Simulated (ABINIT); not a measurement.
The system is TlBr.

```
Tl Br
1.0
     3.98000    0.00000    0.00000
     0.00000    3.98000    0.00000
     0.00000    0.00000    3.98000
Tl Br
1 1
Direct
  0.00000 0.00000 0.00000
  0.50000 0.50000 0.50000
```

Base run:

```yaml
Program: ABINIT 10.8.3 (patched build)
Functional: LDA
Potentials_or_basis: JTH PAW LDA v2.0
Cutoff: 463 eV
k_mesh: 6 × 6 × 6
Occupations: fermi-dirac, width 0.05 eV
Spin: no spin polarisation
```

Its results: band gap on the k mesh 1.67 eV, direct.

Task: After a change of settings the same cell gave: band gap on the k mesh 3.50 eV, direct. Which change was it?
A. k mesh from 6 × 6 × 6 to 3 × 3 × 3
B. functional from LDA to PBEsol; potentials or basis from JTH PAW LDA v2.0 to JTH PAW PBE v2.0
C. k mesh from 6 × 6 × 6 to 7 × 7 × 7

Result: A.

Caveats: some runs use coarse meshes; spin-orbit coupling is left out, which as a rule narrows the gap of such compounds by several tenths of an eV; an odd mesh through Γ misses points on the zone boundary, where band edges often lie (some runs).

Wall-clock times with 2 atoms in the input: LDA single point (2 runs), 3.8 to 13 s each; PBEsol single point, 20 s; LDA band structure, 35 s. They ran on one thread of Arm Neoverse V1. Launch command: `abinit run.abi > log 2>&1`. This isn't a like-for-like benchmark. The hosts were shared with other jobs, which can slow a run.
